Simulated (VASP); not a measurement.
Input of a VASP 6.6.1 run:

The input INCAR:

```
SYSTEM = VN
PREC = Accurate
ENCUT = 600
EDIFF = 1E-6
ISMEAR = 1
SIGMA = 0.1
LREAL = .FALSE.
LASPH = .TRUE.
NELM = 80
ALGO = Normal
ISIF = 3
LWAVE = .FALSE.
LCHARG = .FALSE.
GGA = PE
IBRION = 2
NSW = 90
EDIFFG = -0.01
```

The input KPOINTS:

```
regular mesh
0
G
  16 16 16
  0 0 0
```

File POSCAR:

```
VN
1.0
    0.0000000000      2.0640000000      2.0640000000
    2.0640000000      0.0000000000      2.0640000000
    2.0640000000      2.0640000000      0.0000000000
V N
1 1
Direct
    0.0000000000      0.0000000000      0.0000000000
    0.5000000000      0.5000000000      0.5000000000
```

Potentials or basis: VASP PAW PBE potentials, release 64 (V_sv, N).

The run is started by

```console
$ cat potpaw_PBE.64/V_sv/POTCAR potpaw_PBE.64/N/POTCAR > POTCAR
$ mpirun -np 1 vasp_std > vasp.out
```

Problem. What does it give for the relaxed cell?

Solution. a = 2.913 Å, b = 2.913 Å, c = 2.913 Å, α = 60.00°, β = 60.00°, γ = 60.00°.

Problem. Estimate the relaxed volume.

Solution. 8.74 Å³/atom.

Problem. Predict the space group after relaxing (to 0.05 Å).

Solution. Fm-3m (No. 225).

Final structure:
```yaml
crystal:
  lattice:
    - [0.00000, 2.05957, 2.05957]
    - [2.05957, 0.00000, 2.05957]
    - [2.05957, 2.05957, 0.00000]
  atoms:
    - { symbol: V, position: [0.00000, 0.00000, 0.00000] }
    - { symbol: N, position: [0.50000, 0.50000, 0.50000] }
```

Caveat: the run has no spin polarisation.

The PBE cell relaxation behind this (2 atoms in its input) took 43 s of wall time on one MPI rank of Intel Xeon 6975P-C (Granite Rapids). The host was shared with other jobs.
